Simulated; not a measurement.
**WF6 with oxygen replacing F: gradients before and after relaxing the atoms**

Start: a supercell of WF6 (space group Pnma) built from a computed structure from the Materials Project (it need not be an observed phase), with all atoms left at the host's positions.

Space group Cm (No. 8); a = 9.9248, b = 17.0774, c = 10.6163 Å, β = 117.87°.

| site | Wyckoff | site symmetry | x | y | z |
| --- | --- | --- | --- | --- | --- |
| W1 | 2a | m | 0.7696 | 0.5000 | 0.3721 |
| W2 | 2a | m | 0.7696 | 0.0000 | 0.3721 |
| W3 | 4b | 1 | 0.8974 | 0.2500 | 0.1279 |
| W5 | 4b | 1 | 0.9804 | 0.2500 | 0.6279 |
| W7 | 2a | m | 0.8526 | 0.5000 | 0.8721 |
| W8 | 2a | m | 0.8526 | 0.0000 | 0.8721 |
| F9 | 4b | 1 | 0.9601 | 0.3267 | 0.7409 |
| F10 | 4b | 1 | 0.9601 | 0.8267 | 0.7409 |
| F11 | 4b | 1 | 0.7192 | 0.9233 | 0.7591 |
| F12 | 4b | 1 | 0.7192 | 0.4233 | 0.7591 |
| F13 | 4b | 1 | 0.7899 | 0.5767 | 0.2591 |
| F14 | 4b | 1 | 0.2899 | 0.5767 | 0.2591 |
| F15 | 4b | 1 | 0.0308 | 0.6733 | 0.2409 |
| F16 | 4b | 1 | 0.5308 | 0.6733 | 0.2409 |
| O | 2a | m | 0.7593 | 0.0000 | 0.9878 |
| F18 | 2a | m | 0.7593 | 0.5000 | 0.9878 |
| F19 | 4b | 1 | 0.7715 | 0.2500 | 0.5122 |
| F21 | 4b | 1 | 0.9907 | 0.7500 | 0.0122 |
| F23 | 2a | m | 0.9785 | 0.5000 | 0.4878 |
| F24 | 2a | m | 0.9785 | 0.0000 | 0.4878 |
| F25 | 2a | m | 0.9459 | 0.5000 | 0.7562 |
| F26 | 2a | m | 0.9459 | 0.0000 | 0.7562 |
| F27 | 4b | 1 | 0.6897 | 0.7500 | 0.7438 |
| F29 | 4b | 1 | 0.8041 | 0.2500 | 0.2438 |
| F31 | 2a | m | 0.5603 | 0.5000 | 0.2562 |
| F32 | 2a | m | 0.0603 | 0.5000 | 0.2562 |
| F33 | 4b | 1 | 0.9871 | 0.5764 | 0.9856 |
| F34 | 4b | 1 | 0.4871 | 0.5764 | 0.9856 |
| F35 | 4b | 1 | 0.5016 | 0.6736 | 0.5144 |
| F36 | 4b | 1 | 0.0016 | 0.6736 | 0.5144 |
| F37 | 4b | 1 | 0.7629 | 0.3264 | 0.0144 |
| F38 | 4b | 1 | 0.7629 | 0.8264 | 0.0144 |
| F39 | 4b | 1 | 0.7484 | 0.4236 | 0.4856 |
| F40 | 4b | 1 | 0.7484 | 0.9236 | 0.4856 |

One atom of each set is listed; the run and its k-mesh use a cell of 56 atoms with edges of 9.88, 10.62, 12.69 Å.

All values are calculated (DFT, PBE, plane waves and PAW, scalar-relativistic, 420 eV cutoff, Γ-centred 3×3×3 k-points, Fermi–Dirac smearing 0.01 eV, cell charge -1), not measured.

The largest force at the start is 8.5 eV/Å. Relaxing the ions at fixed cell moves them by 0.120 Å at most (atom 8, W) and 0.044 Å rms.

| site | moved (Å) | first shell before | first shell after | V_zz before (10²¹ V/m²) | η before |
| --- | --- | --- | --- | --- | --- |
| W1 | 0.024 | 6 F at 1.85 Å | 6 F at 1.85–1.86 Å | -1.19 | 0.60 |
| W2 | 0.054 | 6 F at 1.85 Å | 6 F at 1.85–1.86 Å | 2.15 | 0.09 |
| W3 | 0.036 | 6 F at 1.85 Å | 6 F at 1.84–1.86 Å | 1.76 | 0.78 |
| W5 | 0.045 | 6 F at 1.85 Å | 6 F at 1.84–1.86 Å | -1.35 | 0.95 |
| W7 | 0.019 | 6 F at 1.85 Å | 6 F at 1.84–1.85 Å | 0.72 | 0.79 |
| W8 | 0.120 | 5 F at 1.85 Å, 1 O at 1.85 Å | 1 O at 1.72 Å, 5 F at 1.89–1.99 Å | -30.8 | 0.02 |
| F10 | 0.051 | 1 W at 1.85 Å | 1 W at 1.84 Å | 4.36 | 0.02 |
| F11 | 0.068 | 1 W at 1.85 Å | 1 W at 1.89 Å | 5.72 | 0.88 |
| O | 0.013 | 1 W at 1.85 Å | 1 W at 1.72 Å | -4.30 | 0.05 |
| F26 | 0.022 | 1 W at 1.85 Å | 1 W at 1.99 Å | 2.66 | 0.12 |

Task: What are V_zz and η after the relaxation?

Result: 

| site | V_zz after | η after | change of V_zz |
| --- | --- | --- | --- |
| W1 | -2.83 | 0.26 | -1.64 |
| W2 | -2.95 | 0.97 | – |
| W3 | 2.17 | 0.95 | +0.41 |
| W5 | -3.42 | 0.54 | -2.07 |
| W7 | 3.22 | 0.87 | – |
| W8 | -39.8 | 0.01 | -8.97 |
| F10 | 3.99 | 0.06 | -0.37 |
| F11 | 7.23 | 0.77 | +1.51 |
| O | -6.30 | 0.00 | -2.00 |
| F26 | 4.46 | 0.09 | +1.80 |

The largest change of V_zz along a kept axis is on W8, from -30.8 to -39.8. In per cent, |V_zz| changes by +23 to +153 on W, -9 to +68 on F, +46 on O (all sites that start above 0.5, bar those whose gradient vanishes or changes sign or whose main axis turns by over 40°). Where |V_zz| stays above 0.1 and the axes keep their order, η moves most on W5, from 0.95 to 0.54. On W1 V_xx and V_yy change places (or their axes turn by over 50°), so the two values of η hide a larger change. On W2, W7 the largest principal value lies along another axis in the second run, so the two V_zz can't be compared directly. The table leaves out 24 of the 34 sites, with |V_zz| up to 7.19; their tensors move by 2.20 at most along any direction. The statements above cover all sites. The host's own positions weren't relaxed first, so part of the change far from the defect can be the host's relaxation.

The defect repeats with the cell of 56 atoms, so it feels its images: sites between two images don't show the values beside a lone defect, and zeros or small values of η there can come from the images' arrangement. F and W carry a gradient in the pure host already, so the values there aren't the defect's effect alone. A uniform background compensates the cell's charge. Without spin–orbit coupling the gradients at and beside W can be off by some per cent, at some sites by more.
Before: With a gap of 0.9 eV on this mesh, small gradients can still move by 0.1 × 10²¹ V/m² or more as the k-mesh gets denser. The neighbours have not yet relaxed around the defect (largest force 8.5 eV/Å), so the values at and beside it are those of a strained start, not of the defect in a real crystal.
After: The relaxation keeps the site symmetry m of the start, so the impurity can move only within its mirror plane; a start off the site could end lower.

Timing: of two timed runs behind this (inputs of 56 atoms), the shorter took 3 min of wall time and the longer 9.3 min, on 4 threads of Intel Xeon Platinum 8259CL (Skylake/Cascade Lake). Launch command: `dft run input.yaml --threads 4 --pin off --max-ram 8192MiB --backend cpu --events-out ev --progress --plain --runs-dir out`. The machines were shared, so the times are rough. The program was a development build.
